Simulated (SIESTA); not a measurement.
Runs of SIESTA 5.4.2 on ReSe2. The typed cell holds 12 atoms: a = 6.606 Å, b = 6.720 Å, c = 6.727 Å, α = 91.82°, β = 104.93°, γ = 118.93°. 

| task | level | potentials or basis | spin | k mesh | energy shift | gap on the mesh (eV) | pressure (GPa) | largest force (eV/Å) |
| --- | --- | --- | --- | --- | --- | --- | --- | --- |
| band structure | PBEGcGxLO | PseudoDojo 0.4 standard (PBE files), DZP (energy shift 0.002 Ry) | off | 5 × 5 × 4 | 0.002 Ry | 0.74 | 9.9 | (d) |
| band structure | PBE | SG15 1.2 (PBE files) or PseudoDojo by element, DZP (energy shift 0.002 Ry) | off | 5 × 5 × 4 | 0.002 Ry | (b) | 10.0 | 3.71 |
| band structure | PBE | PseudoDojo 0.4 standard (PBE files), TZTP (energy shift 0.05 Ry) | off | 5 × 5 × 4 | 0.05 Ry | 0.86 | -6.4 | 3.90 |
| band structure | PBE | PseudoDojo 0.4 standard (PBE files), SZP (energy shift 0.01 Ry) | off | 5 × 5 × 4 | 0.01 Ry | 0.75 | 12.9 | 5.45 |
| band structure | PBE | unnamed code (PBE files), DZP (energy shift 0.002 Ry) | off | 5 × 5 × 4 | 0.002 Ry | 0.76 | 16.2 | 5.25 |
| band structure | vdW-DF-C09 | PseudoDojo 0.4 standard (PBE files), DZP (energy shift 0.002 Ry) | off | 5 × 5 × 4 | 0.002 Ry | 0.75 | (a) | 4.98 |
| band structure | PBEsol | PseudoDojo 0.4 standard (PBEsol files, fully relativistic), TZP (energy shift 0.002 Ry) | non-collinear, zero start, SOC | 4 × 4 × 3 | 0.002 Ry | (c) | 7.4 | 4.33 |

Alike in all rows: cell as given; smearing fermi-dirac 0.05 eV; grid cutoff 800 Ry.

Q: Fill in the values left out.

A: (a) 11.8; (b) 0.73; (c) 0.69; (d) 4.74.

Caveats: the basis of atomic orbitals isn't converged, which shifts pressures, moduli and gaps; semicore shells carry a single zeta, which can move pressures by several GPa and volumes by a few percent (some runs); spin-orbit coupling is left out, which moves the levels of the heavy elements (some runs); forces of over 1 eV/Å show positions far from the minimum, so gaps and moduli don't describe the material at rest (some runs); the potentials were made for another functional, which shifts forces and pressure (some runs); short orbitals over semicore shells can move pressures by several GPa (some runs); so large a pressure means that the cell lies far from this level's equilibrium, or that cutoff or potentials fall short (some runs).

A k mesh can miss the band edges, and rows without SOC leave out spin-orbit coupling on Re, Se.

The runs don't all hold the same shells in valence.

Wall times with 12 atoms in the input: PBEGcGxLO band structure, 3.2 min; PBE band structure (4 runs), 77 s to 4.2 min each; vdW-DF-C09 band structure, 6.4 min; PBEsol band structure with spin-orbit coupling, 14 min. They ran on one thread of various Arm Neoverse and Intel Xeon processors. Each time covers all that its run computed. The hosts were shared with other jobs.
